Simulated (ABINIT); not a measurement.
**AlP: band structure with LDA**

**Measured values to compare with.**

A printed reference work, data compilation reports, for a bulk crystal of AlP at 4.2 K: band gap 2.505 eV (indirect).

The system is AlP.

```xyz
2
Lattice="0.0000 2.7255 2.7255 2.7255 0.0000 2.7255 2.7255 2.7255 0.0000" Properties=species:S:1:pos:R:3 pbc="T T T"
P     4.0882    4.0882    4.0882
Al    0.0000    0.0000    0.0000
```

```
Program             : ABINIT 10.8.3 (patched build)
Task                : band structure
Functional          : LDA
Potentials or basis : JTH PAW LDA v2.0
Cutoff              : 544 eV
k mesh              : 8 × 8 × 8
Occupations         : fermi-dirac, width 0.05 eV
Spin                : no spin polarisation
Fine-grid cutoff    : 1088.46 eV
```

* Pressure: -0.9 GPa
* Band gap on the k mesh: 1.44 eV, indirect (least direct gap 3.14 eV)
* Band gap along the path: 1.44 eV, indirect (least direct gap 3.14 eV)
* Valence electrons inside the program's atomic spheres: P 1.63; Al 0.79

Levels at the corners of the path, in eV from the valence-band top:
```tsv
point	band 1	band 2	band 3	band 4	band 5	band 6	band 7	band 8
Γ	-11.55	0.00	0.00	0.00	3.14	4.48	4.48	4.48
X	-9.16	-5.38	-2.13	-2.13	1.44	2.33	10.93	10.93
W	-9.11	-4.98	-3.23	-2.87	4.23	5.86	6.02	6.27
K	-9.19	-5.09	-3.49	-1.76	2.30	5.01	8.38	8.63
Γ	-11.55	0.00	0.00	0.00	3.14	4.48	4.48	4.48
L	-9.84	-5.61	-0.77	-0.77	2.68	4.74	4.74	8.09
U	-9.19	-5.09	-3.49	-1.76	2.30	5.01	8.38	8.63
W	-9.11	-4.98	-3.23	-2.87	4.23	5.86	6.02	6.27
L	-9.84	-5.61	-0.77	-0.77	2.68	4.74	4.74	8.09
K	-9.19	-5.09	-3.49	-1.76	2.30	5.01	8.38	8.63
```

Wall time 27 s on 1 thread of Intel(R) Xeon(R) 6975P-C (Granite Rapids), on a shared host, peak memory 0.11 GiB.

Against the measured gap of AlP, 2.505 eV (indirect; 4.2 K; a printed reference work, data compilation), the calculated 1.44 eV is off by -1.07 eV. The value is that of LDA, without temperature or zero-point motion. Semilocal functionals fall short of measured gaps as a rule.
